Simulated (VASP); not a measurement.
The system is Ti2AlN.

```xyz
8
Lattice="2.9800 0.0000 0.0000 -1.4900 2.5808 0.0000 0.0000 0.0000 13.6244" Properties=species:S:1:pos:R:3 pbc="T T T"
Ti    0.0000    1.7205    1.1696
Ti    1.4900    0.8603    7.9818
Ti    1.4900    0.8603   12.4548
Ti    0.0000    1.7205    5.6426
Al    0.0000    1.7205   10.2183
Al    1.4900    0.8603    3.4061
N     0.0000    0.0000    0.0000
N     0.0000    0.0000    6.8122
```

The cell comes from a database or a generator and needn't be the stable form of this composition.

```yaml
Program: VASP 6.6.1
Task: relaxation of cell and atoms
Functional: PBEsol
Potentials_or_basis: VASP PAW PBE potentials, release 64 (Ti_sv, Al, N)
Cutoff: 600 eV
k_mesh: 15 × 15 × 3
Occupations: methfessel-paxton, width 0.1 eV
Spin: no spin polarisation
```

At the start: pressure -3.6 GPa; volume 13.10 Å³/atom.

Task: How do energy, volume and symmetry change on relaxing?

Result: Over 5 steps the energy falls by 3.5 meV/atom and the volume is 12.87 Å³/atom (-1.7 %); space group P6_3/mmc (No. 194, to 0.05 Å).

The path:
```csv
step,energy change (eV),largest force (eV/Å),pressure (GPa),volume (Å³)
1,0.0000,0.3854,-3.56,104.78
2,0.0234,0.4520,5.58,100.43
3,-0.0278,0.0499,0.10,102.90
4,-0.0278,0.0428,0.16,102.86
5,-0.0282,0.0044,0.11,102.99
```

Final structure:
```cif
data_structure
_symmetry_space_group_name_H-M 'P 1'
_symmetry_Int_Tables_number 1
_cell_length_a 2.9654
_cell_length_b 2.9654
_cell_length_c 13.5238
_cell_angle_alpha 90.000
_cell_angle_beta 90.000
_cell_angle_gamma 120.000
_cell_volume 102.99
loop_
_atom_site_label
_atom_site_type_symbol
_atom_site_fract_x
_atom_site_fract_y
_atom_site_fract_z
_atom_site_occupancy
Ti1 Ti 0.33333 0.66667 0.08511 1
Ti2 Ti 0.66667 0.33333 0.58511 1
Ti3 Ti 0.66667 0.33333 0.91489 1
Ti4 Ti 0.33333 0.66667 0.41489 1
Al1 Al 0.33333 0.66667 0.75000 1
Al2 Al 0.66667 0.33333 0.25000 1
N1 N 0.00000 0.00000 0.00000 1
N2 N 0.00000 0.00000 0.50000 1
```

Caveat: the PAW data sets were made with another functional, which shifts forces and pressure a little.

Time and hardware: the PBEsol cell relaxation behind this (8 atoms in its input) took 5.4 min of wall time on 2 MPI ranks of Intel Xeon Platinum 8488C (Sapphire Rapids). The command was `mpirun -np 2 vasp_std > vasp.out`. The host was shared with other jobs, which can slow a run.
